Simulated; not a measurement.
How MnO$_{2}$ converges under different mixers and occupations

We look at MnO$_{2}$: the coordinates of a database entry, unrelaxed (space group Pnma), with 12 atoms per cell. Forces or pressure are large there, so the entry is far from the computed equilibrium and may be faulty or of a sample under other conditions, or the chosen U doesn't suit it. Source: COD entry 9003476; it may be a high-temperature, high-pressure or metastable form.

```yaml
crystal:
  lattice:
    - [9.51550, 0.00000, 0.00000]
    - [0.00000, 2.86440, 0.00000]
    - [0.00000, 0.00000, 4.70610]
  atoms:
    - { symbol: Mn, position: [0.14160, 0.25000, 0.04070] }
    - { symbol: Mn, position: [0.35840, 0.75000, 0.54070] }
    - { symbol: Mn, position: [0.64160, 0.25000, 0.45930] }
    - { symbol: Mn, position: [0.85840, 0.75000, 0.95930] }
    - { symbol: O, position: [0.95770, 0.25000, 0.78190] }
    - { symbol: O, position: [0.54230, 0.75000, 0.28190] }
    - { symbol: O, position: [0.45770, 0.25000, 0.71810] }
    - { symbol: O, position: [0.04230, 0.75000, 0.21810] }
    - { symbol: O, position: [0.27910, 0.25000, 0.34200] }
    - { symbol: O, position: [0.22090, 0.75000, 0.84200] }
    - { symbol: O, position: [0.77910, 0.25000, 0.15800] }
    - { symbol: O, position: [0.72090, 0.75000, 0.65800] }
```

Site labels below count the atoms in this order, from 1.

Computed with DFT, PBE+U, PAW, plane waves, scalar-relativistic.

```json
{"Hubbard term (Dudarev form)": "U − J = 3.9 eV on Mn d, on Löwdin-orthonormalised all-electron atomic orbitals", "Plane-wave cutoff": "420 eV", "k-point mesh": "2×7×4 (Γ-centred)", "Occupations": "Fermi–Dirac smearing, 0.1 eV", "Valence electrons": "108", "Spin": "collinear, starting moments Mn1 4.50, Mn2 4.50, Mn3 4.50, Mn4 4.50 μB"}
```

The total moment includes the space between the atomic spheres.

The starting density is a sum of atomic densities. β is the mixing step of the charge; the magnetisation has a step of its own, which the program sets unless it is named.

A static U favours moments and orbital order; the result depends on U and need not be the measured state. Only one magnetic start was run, with no search, so the state need not be the lowest.

Launched as:
```sh
dft run input.yaml --threads 2 --pin off --max-ram 5120MiB --backend cpu --events-out ev --progress --plain --runs-dir out
```

Machine: 2 threads of Arm Neoverse V2, with other jobs on the host.

One run per row. The search for lower states is off throughout, and rows that name a mixer don't switch to direct minimisation unless they say so. “A, then B” is a new run with the settings A changed by B. Counts include iterations that the program adds to test a close or to solve more bands, and some failed runs stop two short of their limit.

| settings | iteration limit | outcome | wall time (s) | result against the default run |
| --- | --- | --- | --- | --- |
| default SCF settings | default | converged in 14 iterations | 24 | reference |
| Broyden, β 0.5, history 4, no preconditioner | 50 | converged in 21 iterations | 29 | the same free energy |
| Methfessel–Paxton smearing, width 0.05 eV | 50 | converged in 16 iterations | 26 | free energy shifted by +0.1 meV/atom, zero-width estimate shifted by -0.2 meV/atom, forces change by up to 0.003 eV/Å, pressure 1.7 GPa against 1.8 |
| Methfessel–Paxton smearing, width 2.0 eV | 50 | converged in 15 iterations | 22 | free energy shifted by +104 meV/atom, zero-width estimate shifted by +46.1 meV/atom, so these numbers say nothing of the material, forces change by up to 0.227 eV/Å, pressure 5.1 GPa against 1.8, moments Mn1 3.03, Mn2 3.03, Mn3 3.03, Mn4 3.03, O5 -0.30, O6 -0.30, O7 -0.30, O8 -0.30 μB against Mn1 2.81, Mn2 2.81, Mn3 2.81, Mn4 2.81, O5 -0.23, O6 -0.23, O7 -0.23, O8 -0.23 |
| Broyden, β 1.0, history 4, no preconditioner | 50 | converged in 27 iterations | 37 | the same free energy |
| cutoff 300 eV | 50 | converged in 14 iterations | 14 | free energy shifted by +367 meV/atom, so these numbers say nothing of the material, forces change by up to 0.138 eV/Å, pressure 0.8 GPa against 1.8 |
| linear mixing, β 0.2, no preconditioner | 50 | not converged after 50 iterations | 46 | slow |
| linear mixing, β 0.2, no preconditioner, then β lowered to 0.05 | 50 | not converged after 50 iterations | 45 | slow |
| linear mixing, β 0.2, no preconditioner, then Kerker preconditioner added | 50 | not converged after 50 iterations | 46 | slow |
| linear mixing, β 0.2, no preconditioner, then mixing history raised to 8 | 50 | converged in 20 iterations | 31 | the same free energy |
| linear mixing, β 0.9, no preconditioner | 50 | not converged after 50 iterations | 520 | cycles |
| linear mixing, β 0.9, no preconditioner, then β lowered to 0.225 | 50 | not converged after 50 iterations | 47 | slow |
| linear mixing, β 0.9, no preconditioner, then mixing history raised to 8 | 50 | converged in 21 iterations | 32 | the same free energy |
| linear mixing, β 0.9, no preconditioner, then Kerker preconditioner added | 50 | not converged after 50 iterations | 240 | cycles |
| fixed occupations | 50 | input refused | 0.06 | inconsistent input (scf.occupations.method, magnetization): a σ = 0 step fill (method: fixed, or a smearing width below the step floor) with no hard lock on the total moment puts the same N_el/2 bands in each spin channel, [...] |
| fixed occupations, then Fermi–Dirac smearing of 0.1 eV | 50 | converged in 14 iterations | 18 | the same free energy |
| Broyden, β 0.4, magnetisation mixing 0.1 | 50 | converged in 23 iterations | 30 | the same free energy |

With the default settings (MSR1 mixing, preconditioner Kerker) the run converges, ferromagnetic with opposed moments on main-group atoms, site moments Mn1 2.81, Mn2 2.81, Mn3 2.81, Mn4 2.81, O5 -0.23, O6 -0.23, O7 -0.23, O8 -0.23 μB, total 12.00 μB per cell, a gap of 0.71 eV on the k-mesh. At the default threshold and band count the same state takes 14 iterations at best (“default SCF settings”) and 27 at worst (“Broyden, β 1.0, history 4, no preconditioner”). 7 of 17 runs gave no result.
